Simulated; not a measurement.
# ZnH2O2: the cell at several levels of theory, part 2 of 2

Plane waves. The steps go on from the part before.

### Step 4. Relaxing with PBE-D4

input.yaml reads:

```yaml
crystal:
  lattice:
    - [3.2192601874, 0.0, 0.0]
    - [-1.6096300937, 2.7879611036, 0.0]
    - [0.0, 0.0, 4.5472487747]
  atoms:
    - { symbol: Zn, position: [0.0, 0.0, 0.0] }
    - { symbol: H, position: [0.6666666667, 0.3333333333, 0.5586586314] }
    - { symbol: H, position: [0.3333333333, 0.6666666667, 0.4413413686] }
    - { symbol: O, position: [0.6666666667, 0.3333333333, 0.7725368249] }
    - { symbol: O, position: [0.3333333333, 0.6666666667, 0.2274631751] }
kpoints:
  mp_grid: { grid: [12, 12, 6] }
hamiltonian:
  xc: pbe
  dispersion: d4
scf:
  occupations: { method: fermi_dirac, width: 0.02 }
relax:
  f_tol: 0.005
  cell: {}
```

Started as:

```
> dft run input.yaml --threads 4 --pin off --max-ram 5529MiB --backend cpu --events-out ev --progress --plain --runs-dir out
```

The program printed (excerpt; [...] marks lines left out):

```text
Warning: RAYON_NUM_THREADS=4 ignored (pool sized by the plan → 4); use --threads N
[...]
Pseudopotentials: kind: paw
Pseudopotential: Zn, paw, valence charge 12, recommended cutoff 420 eV (normal), Zn.paw
Pseudopotential: H, paw, valence charge 1, recommended cutoff 420 eV (normal), H.paw
Pseudopotential: O, paw, valence charge 6, recommended cutoff 420 eV (normal), O.paw
Functional definition: PBE
[...]
Crystal: 5 atoms, lattice volume = 40.812 Å³
Basis set: ecut = 420 eV, 807 PW (Γ), exchange–correlation on 48×48×64 points (8 copies of the dense FFT grid, shifted against one another)
Bands: 18, of which v1, the nominal top of the filled ones, is band 13 counted from 1 (12 counted from 0)
Symmetry: 12 space group operations
Space group: P-3m1 (ITA 164), of the structure as read, at distance tolerance 3.4e-5 Å
k-points: 100 of 864
[...]
--- Stress (GPa, compression-positive) ---
        0.004028       0.000000       0.000000
        0.000000       0.004028       0.000000
       -0.000000       0.000000      -0.031872
  P = ⅓ Tr σ = -0.0079 GPa (-0.079 kbar)
--- Relaxed structure (4 steps of the walk, 4 accepted, 2 SCFs on fresh bases) ---
  F+E_penalty+E_count = -4486.90979365 eV   max|allowed force component| = 2.924e-3 eV/Å   (the final SCF, on the basis selected at the relaxed cell)
  cell:  # Å, volume = 40.9082 Å³
    - [3.2185072586088332, 0.0, 0.0]
    - [-1.6092536293044166, 2.7873090482198615, 8.317550047332209e-34]
    - [0.0, 1.3566175371620043e-33, 4.5600577966700815]
  atoms:
    - { symbol: Zn, position: [-1.2194716158574206e-35, -1.1801205968640453e-35, -1.9074428978116048e-20] }
    - { symbol: H, position: [0.6666666666666667, 0.3333333333333334, 0.5598571025426424] }
    - { symbol: H, position: [0.3333333333333334, 0.6666666666666669, 0.4401428974573577] }
    - { symbol: O, position: [0.6666666666666667, 0.3333333333333334, 0.7731074867570458] }
    - { symbol: O, position: [0.3333333333333334, 0.6666666666666669, 0.22689251324295448] }
```

It took 7.5 s on 4 threads of Arm Neoverse V1, shared host; peak memory 0.39 GiB.

Ionic steps:

```csv
step,energy change (meV/atom),largest force (eV/Å),pressure (GPa),volume (Å³/atom)
1,0.0,0.0068,0.01,8.162
2,0.1,0.0085,-0.06,8.190
3,0.1,0.0031,-0.02,8.183
4,0.0,0.0032,0.00,8.183
5,0.0,0.0030,-0.01,8.182
6,0.0,0.0029,-0.01,8.182
```

Step 4 solves the same cell on a plane-wave basis chosen anew, so the energy can jump there without a move.

The table lists every geometry solved, with passes on a fresh basis, whose energies don't compare exactly with the rows above.

|  | before | after | change |
| --- | --- | --- | --- |
| a (Å) | 3.219 | 3.219 | -0.02 % |
| c (Å) | 4.547 | 4.560 | +0.28 % |
| volume (Å³/atom) | 8.162 | 8.182 | +0.23 % |
| shortest distance (Å) | 0.973 | 0.972 | -0.01 % |
| space group | P-3m1 | P-3m1 | same |

### Step 5. Results

What follows sums up all 2 parts.

| level | a (Å) | c (Å) | volume (Å³/atom) | space group | SCF geometries |
| --- | --- | --- | --- | --- | --- |
| PBE-D3(BJ) | 3.219 | 4.547 | 8.162 | P-3m1 | 5 |
| r2SCAN+rVV10 | 3.174 | 4.524 | 7.897 | P-3m1 | 5 |
| PBE-D4 | 3.219 | 4.560 | 8.182 | P-3m1 | 6 |

What this shows: The first relaxation changed the volume by -0.6 % from the start. r2SCAN+rVV10 gives the smallest cell and PBE-D4 the largest; they differ by 3.6 % in volume, a mean of 1.2 % in length.
